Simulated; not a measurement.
SnS: stiffness from a series of strains

```xyz
2
Lattice="0.0000 2.9000 2.9000 2.9000 0.0000 2.9000 2.9000 2.9000 0.0000" Properties=species:S:1:pos:R:3 pbc="T T T"
Sn    2.9000    2.9000    2.9000
S     0.0000    0.0000    0.0000
```

Atom numbers follow the list: Sn1, S2.

The cell is COD entry 1537798, as deposited and not checked against the literature; nothing was relaxed.

Spin–orbit coupling is left out, though it moves levels of the heavy atoms by tenths of an eV or more.

Computed with DFT, PBE, all-electron LAPW, scalar-relativistic.

Numerical set-up: a Γ-centred 9×9×9 k mesh, Fermi–Dirac smearing of 0.03 eV, basis error target 0.5 meV/atom, no spin polarisation.

The strain is applied along the Cartesian axes of the cell as listed (the other components stay zero). Fractional coordinates are held (clamped ions).

σ is the change of stress from the unstrained cell, whose pressure is 1.42 GPa (positive in compression); in σ tension is positive, so slopes are stress–strain coefficients at that pressure. In a metal the k mesh adds noise.

Only quantities that a quadratic follows smoothly over the whole series are listed; rougher ones are left out.

| εxx = εyy | σzz (GPa) | σxx (GPa) |
| --- | --- | --- |
| -0.0300 | -1.08 | -5.85 |
| -0.0200 | -0.71 | -3.67 |
| -0.0100 | -0.35 | -1.72 |
| 0.0000 | 0.00 | 0.00 |
| 0.0200 | 0.68 | 2.85 |
| 0.0300 | 1.01 | 4.02 |

(1) Fit the series and read off the stiffness at zero strain.

(2) One run, at εxx = εyy = 0.0100, is withheld. Predict its row.

## Answers

(1) Least-squares fits y = p0 + p1 x + p2 x² to the rows give σzz (GPa): p1 = 34.8, p2 = -40; σxx (GPa): p1 = 164, p2 = -1000. So 2 C12 = 35 GPa and C11 + C12 = 164 GPa.

(2) The fits give 0.35, 1.54; the run gave 0.34, 1.52.

Timing: 7 timed runs behind this (inputs of 2 atoms) took 8.6 to 25 s of wall time each (median 14 s), on one thread of AMD EPYC 7R43 (Zen 3) or Intel Xeon Platinum 8488C (Sapphire Rapids), where recorded. Launch command of the longest: `dft run input.yaml --threads 1 --pin off --max-ram 3072MiB --backend cpu --events-out ev --progress --plain --runs-dir out`. Some hosts were shared with other jobs. The program was a development build.
